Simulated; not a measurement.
SrFeO3:

```
Sr Fe O
1.0
     3.82881    0.00000    0.00000
     0.00000    3.82881    0.00000
     0.00000    0.00000    3.82881
Sr Fe O
1 1 3
Direct
  0.00000 0.00000 0.00000
  0.50000 0.50000 0.50000
  0.50000 0.50000 0.00000
  0.50000 0.00000 0.50000
  0.00000 0.50000 0.50000
```

The cell is a database's computed one.

Base run:

* Program: an electronic-structure code
* Functional: r2SCAN
* Potentials or basis: all-electron LAPW, scalar-relativistic
* Cutoff: 416 eV (chosen from the basis error)
* Basis error allowed: 0.002 eV/atom
* k mesh: 7 × 7 × 7
* Occupations: fermi-dirac, width 0.05 eV
* Spin: collinear spin, ferromagnetic start
* Starting moments: [0.0, 3.0, 0.0, 0.0, 0.0] μB

Its results: pressure -0.2 GPa; net moment 3.91 μB per cell; site moments Sr +0.00; Fe +3.37; O +0.14 μB.

Task: The run is repeated on the same cell with these changes: functional from r2SCAN to PBEsol. What comes out?

Result: Pressure -6.2 GPa; net moment 3.34 μB per cell; site moments Sr +0.01; Fe +2.73; O +0.15 μB.

Caveats: a cell with one magnetic atom can't hold antiferromagnetic order, which such compounds often take.

Wall time of the runs with 5 atoms in the input: PBEsol band structure, 17 s; r2SCAN band structure, 26 s. They ran on 4 threads of Intel Xeon Platinum 8375C (Ice Lake). The times give a sense of scale, and aren't a controlled comparison. The hosts were shared, and the program was a development build.
